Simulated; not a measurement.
## Si under changes of volume

One of the cells (20.165 Å³/atom); the others are scaled copies at fixed shape and fractional positions:

```
Si
1.0
     0.00000    2.72185    2.72185
     2.72185    0.00000    2.72185
     2.72185    2.72185    0.00000
Si
2
Direct
  0.50000 0.50000 0.50000
  0.75000 0.75000 0.75000
```

| Property | Result |
| --- | --- |
| Program | unnamed code |
| Functional | r2SCAN |
| Potentials or basis | all-electron LAPW, scalar-relativistic |
| Cutoff | 218 eV (chosen from the basis error) |
| Basis error allowed | 0.001 eV/atom |
| k mesh | 8 × 8 × 8 |
| Occupations | fermi-dirac, width 0.05 eV |
| Spin | no spin polarisation |

```csv
volume (Å³/atom),energy over the lowest point (meV/atom),pressure (GPa),gap on the mesh (eV)
18.955,?,?,?
19.358,10.65,4.4,0.75
19.761,2.62,2.1,0.78
20.165,0.00,0.0,0.81
20.568,2.27,-1.8,0.84
20.971,8.95,-3.5,0.87
21.375,19.58,-4.9,0.90
```

**Question.** What does the run at 18.955 Å³/atom give?

**Answer.** Energy over the lowest point 24.69 meV/atom; pressure 6.9 GPa; gap on the mesh 0.71 eV.

Worked out: A Birch-Murnaghan fit of order 3 (a polynomial in V^(-2/3)) to the other rows has its minimum at 20.17 Å³/atom with B0 = V·E''(V) = 97 GPa and B' = 4.3. It gives 24.72 meV/atom at 18.955 Å³/atom, against the run's 24.69, and -dE/dV = 6.9 GPa, against 6.9. A straight line through the other rows of the gap, of slope 1.51 eV per unit of ln V, extrapolates to 0.72 eV, against the run's 0.71.

Energies are extrapolated to zero smearing.

A mesh can miss the band edges.

Run times: 7 timed runs behind this (r2SCAN single point; inputs of 2 atoms) needed 8.7 to 10 s of wall time each (median 9.5 s), on one thread of Intel Xeon at 2.5 GHz (Skylake/Cascade Lake). Launch command: `dft run input.yaml --threads 1 --pin off --max-ram 3072MiB --backend cpu --events-out ev --progress --plain --runs-dir out`. The hosts were shared, so the times are rough. The program was a development build.
